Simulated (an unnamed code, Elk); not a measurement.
## Do two all-electron codes agree on AgPt$_{3}$?

```
CELL_PARAMETERS angstrom
3.90000 0.00000 0.00000
0.00000 3.90000 0.00000
0.00000 0.00000 3.90000
ATOMIC_POSITIONS crystal
Ag 0.00000 0.00000 0.00000
Pt 0.00000 0.50000 0.50000
Pt 0.50000 0.00000 0.50000
Pt 0.50000 0.50000 0.00000
```

Atoms are numbered in the order listed.

The conventional cell has a = 3.900 Å, b = 3.900 Å, c = 3.900 Å, α = 90.00°, β = 90.00°, γ = 90.00°. Ag (atom 1) has 12 Pt at 2.76 Å as nearest neighbours. Pt (atom 2) is surrounded by 4 Ag at 2.76 Å and 8 Pt at 2.76 Å.

The geometry is COD entry 1509516, unchecked; take it as a test cell. It is an old determination, and later ones may differ.

Spin polarisation is left out, and whether a magnetic state lies lower isn't shown here.

No spin–orbit coupling, which matters for the heavy atoms here.

Methods: DFT, PBE, all-electron LAPW, scalar-relativistic (unnamed code); DFT, PBE, all-electron APW+lo, Dirac cores, scalar-relativistic bands (Elk 11.2.3 with local patches).

For LAPW: a Γ-centred 9×9×9 k mesh, Fermi–Dirac smearing of 0.08 eV, basis error target 0.5 meV/atom, no spin polarisation. Elk uses a Γ-centred 8×8×8 k mesh, Fermi–Dirac smearing of 0.0816 eV, R·Kmax = 8 on the mean sphere radius, lmax = 10.

Levels are in eV from the Fermi level of each run, named by the unnamed code's filling and matched by band index.

(1) Give the gap or its absence and band levels at some symmetry points as each program finds them.

(2) How closely do the listed levels (all under 8 eV) agree, and where least?

Answers

(1) Gap: none: with an odd electron count and no spin polarisation the bands can't all be full, a metal in this set-up (spin order or a larger cell could open a gap).
```csv
quantity,unnamed code,Elk,difference
"third level below zero at X (0.000, 0.500, 0.000)",-1.747,-1.766,-0.019
"highest filled level at X (0.000, 0.500, 0.000)",-0.601,-0.606,-0.005
"lowest empty level at X (0.000, 0.500, 0.000)",0.783,0.769,-0.014
"third empty level at X (0.000, 0.500, 0.000)",7.822,7.773,-0.049
"third level below zero at R (0.500, 0.500, 0.500)",-0.327,-0.373,-0.046
"highest filled level at R (0.500, 0.500, 0.500)",-0.312,-0.342,-0.030
"lowest empty level at R (0.500, 0.500, 0.500)",0.325,0.310,-0.015
"third level below zero at Γ (0.000, 0.000, 0.000)",-0.603,-0.617,-0.014
"highest filled level at Γ (0.000, 0.000, 0.000)",-0.448,-0.459,-0.011
"lowest empty level at Γ (0.000, 0.000, 0.000)",0.310,0.305,-0.005
"third empty level at Γ (0.000, 0.000, 0.000)",0.779,0.770,-0.009
```

(2) On average within 20 meV; the largest difference is 49 meV, for the third empty level at X (0.000, 0.500, 0.000). Mesh, smearing or basis can differ between the runs, so the differences give a measure of numerical error and don't rank the programs.

Wall time with 4 atoms in the input: unnamed code, 69 s, on one thread (processor not recorded). Time covers all that its run computed. The unnamed code was a development build.
